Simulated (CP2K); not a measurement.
**TlI under changes of volume**

One of the cells (36.991 Å³/atom); the others are scaled copies at fixed shape and fractional positions:

```xyz
2
Lattice="4.1980 0.0000 0.0000 0.0000 4.1980 0.0000 0.0000 0.0000 4.1980" Properties=species:S:1:pos:R:3 pbc="T T T"
Tl    0.0000    0.0000    0.0000
I     2.0990    2.0990    2.0990
```

- Program: CP2K 2026.2
- Functional: PBE
- Potentials or basis: POTENTIAL_UZH Tl GTH-PBE-q13, I GTH-PBE-q7; TZVP-MOLOPT-PBE-GTH basis
- Density cutoff: 6123 eV
- k mesh: 6 × 6 × 6
- Occupations: fermi-dirac, width 0.05 eV
- Spin: no spin polarisation

```csv
volume (Å³/atom),energy over the lowest point (meV/atom),pressure (GPa),gap on the mesh (eV)
34.772,41.41,3.1,1.36
35.511,28.60,2.5,1.45
36.251,?,?,?
36.991,10.88,1.4,1.60
37.731,5.40,1.0,1.67
38.471,1.84,0.6,1.73
39.211,0.00,0.2,1.79
```

Question: What does the run at 36.251 Å³/atom give?

Answer: Energy over the lowest point 18.53 meV/atom; pressure 1.9 GPa; gap on the mesh 1.53 eV.

Worked out: A Birch-Murnaghan fit of order 3 (a polynomial in V^(-2/3)) to the other rows has its minimum at 39.75 Å³/atom, just outside them, with B0 = V·E''(V) = 16.2 GPa and B' = 5.3. It gives 18.52 meV/atom at 36.251 Å³/atom, against the run's 18.53, and -dE/dV = 1.9 GPa, against 1.9. A straight line through the other rows of the gap, of slope 3.57 eV per unit of ln V, gives 1.52 eV, against the run's 1.53.

Energies are extrapolated to zero smearing.

Caveats: spin-orbit coupling is left out, which as a rule narrows the gap of such compounds by several tenths of an eV; the basis of atomic orbitals isn't converged, which shifts pressures, moduli and gaps.

A mesh can miss the band edges.

Timing: 7 timed runs behind this (PBE single point; inputs of 2 atoms) needed 20 to 32 s of wall time each (median 31 s), on one thread of Arm Neoverse V1. Launch command: `OMP_NUM_THREADS=1 cp2k.psmp -i tli_eos.inp -o tli_eos.out`. The hosts were shared, so the times are rough.
